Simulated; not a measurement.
# One input on several machines: G0W0 on PBE, HgI2 (Cmc2_1)

All times were clocked for whole runs of the program, start-up included, one run at a time with no other job on the machine: an Arm Neoverse N1 node (56 of its 64 cores, memory capped at 64 GiB); a node with four NVIDIA GB300 Max-Q cards and 144 Grace (Neoverse V2) cores; a node with four NVIDIA GB200 cards and 144 Grace (Neoverse V2) cores; a node with eight NVIDIA H100 80GB cards and 96 AMD EPYC 7R13 cores; an Intel Xeon 6975P-C node (Granite Rapids, 96 cores, 192 hardware threads, 360 GiB). Times and memory are rounded to two significant figures, and ratios are formed from the unrounded values. A row is a single run, so small differences between rows aren't established. System services beside the runs took up to 5 cores (rounded up). Runs with a thread on every core shared the cores with them. Precision is the program's default, which can work at lower precision in parts of a run. Card memory is the largest of readings taken every 0.4 s, so short peaks can be missed, and it isn't given for runs under about 3 s. It shows what a run took, which needn't be the least that it can run in: the program holds more work at once where threads and free memory allow.

Commands are shown without the flags for output files and display.

```
atoms                                                              : 6
valence electrons                                                  : 108
cell volume                                                        : 259 Å³
cutoff (chosen by the program)                                     : 420 eV
k mesh                                                             : 2×2×1
k points solved                                                    : 3
symmetry operations used (translations within a supercell counted) : 4
plane waves at Γ                                                   : 5095
dense FFT grid                                                     : 30×30×96
bands at the start                                                 : 65
spin                                                               : none
first density                                                      : atoms corrected by the program's trained network
```

The input file:

```yaml
crystal:
  lattice:
    - [2.482954, -3.726704, 0.000000]
    - [2.482954, 3.726704, 0.000000]
    - [0.000000, 0.000000, 13.996656]
  atoms:
    - { symbol: Hg, position: [0.656510, 0.343490, 0.001254] }
    - { symbol: Hg, position: [0.343490, 0.656510, 0.501254] }
    - { symbol: I, position: [0.602648, 0.397352, 0.631103] }
    - { symbol: I, position: [0.397352, 0.602648, 0.131103] }
    - { symbol: I, position: [0.084972, 0.915028, 0.370943] }
    - { symbol: I, position: [0.915028, 0.084972, 0.870943] }
kpoints:
  mp_grid: { grid: [2, 2, 1] }
hamiltonian:
  xc: pbe
scf:
  occupations: { method: fixed }
gw: { n_empty_bands: 773, ecut_chi: 120, qp_bands: [v2, c2], qp_kpoints: band_edges, screening: { model: godby_needs } }
```

```
                       machine share                                                              command  wall time  SCF clock  outside it  CPU time  SCF iterations  threads  the cards share  host memory (GiB)  fullest card (GiB)
                           1 × GB300                     dft run input.yaml --backend cuda --devices 1      6.3 s      4.3 s       2.1 s   2.0 min               7      144                                 2.2                 7.8
                            1 × H100                     dft run input.yaml --backend cuda --devices 1      4.9 s      3.0 s       1.8 s      62 s               7       96                                 2.0                 6.6
144 threads, Grace of the GB200 node                                  dft run input.yaml --backend cpu       15 s       15 s      0.51 s    13 min               7      144                                 4.2                    
144 threads, Grace of the GB300 node                                  dft run input.yaml --backend cpu       16 s       15 s      0.47 s    13 min               7      144                                 4.1                    
     3 × H100 (the program's choice)                     dft run input.yaml --backend cuda --devices 4      5.3 s      2.5 s       2.8 s      70 s               7     3×32         k points                2.4                 2.8
             56 threads, Neoverse N1  taskset -c 8-63 dft run input.yaml --backend cpu --max-ram 64GiB       35 s       34 s      0.43 s    12 min               7       56                                 3.9                    
            96 threads, Xeon 6975P-C                                  dft run input.yaml --backend cpu      6.3 s      6.0 s      0.30 s   6.1 min               7       96                                 4.2
```

The SCF clock is the program's own. It runs from the start of the first SCF loop to the final result and holds forces, stress, later SCFs and response steps. Outside it lie start-up, exit and the set-up ahead of the first loop, which depends on the cell and the method.

SCF iterations are those that the program logged, summed over all steps and exchange cycles of a run; an SCF made in search of a lower state can go uncounted; response, GW and RPA loops aren't counted. The k points are those of the first SCF; band paths, strained cells and response steps solve further ones. The cost of G0W0 and RPA follows the typed screening cutoff, the k mesh and, for G0W0, the empty bands and states asked. These weren't tested for convergence, so a converged result can cost much more.

Threads written as a×b are a pools of b host workers, as the log lists them; the log's own count of threads can differ.

The machines don't compute alike at the default precision: the logs show emulated matrix products on GB200 and GB300, and some doubles held as pairs of floats on GB300.

The runs on cards also kept host threads busy (see the CPU time), so differences between cards can come from their hosts too.

Among these rows the slowest by wall time (56 threads, Neoverse N1) takes 7.1 times as long as the fastest (1 × H100). Up to 52 % of a wall time lies outside the SCF clock (3 × H100 (the program's choice)), so the wall times show the speed at the clocked work only in part. On the SCF clock alone the slowest (56 threads, Neoverse N1) takes 13 times as long as the fastest (3 × H100 (the program's choice)).

Q: How long does the same input take on 1 × GB200 (dft run input.yaml --backend cuda --devices 1)?

A: 4.0 s, in 7 SCF iterations, 0.83 times the time on 1 × H100; peak host memory 2.0 GiB, 7.8 GiB on the fullest card. Of the wall time 2.5 s is on the SCF clock and 1.5 s outside. On the SCF clock alone it is 0.84 times that on 1 × H100 (2.5 s against 3.0 s). The gap on the SCF clock between 1 × GB300 and 1 × GB200 (4.3 s against 2.5 s) wasn't traced.
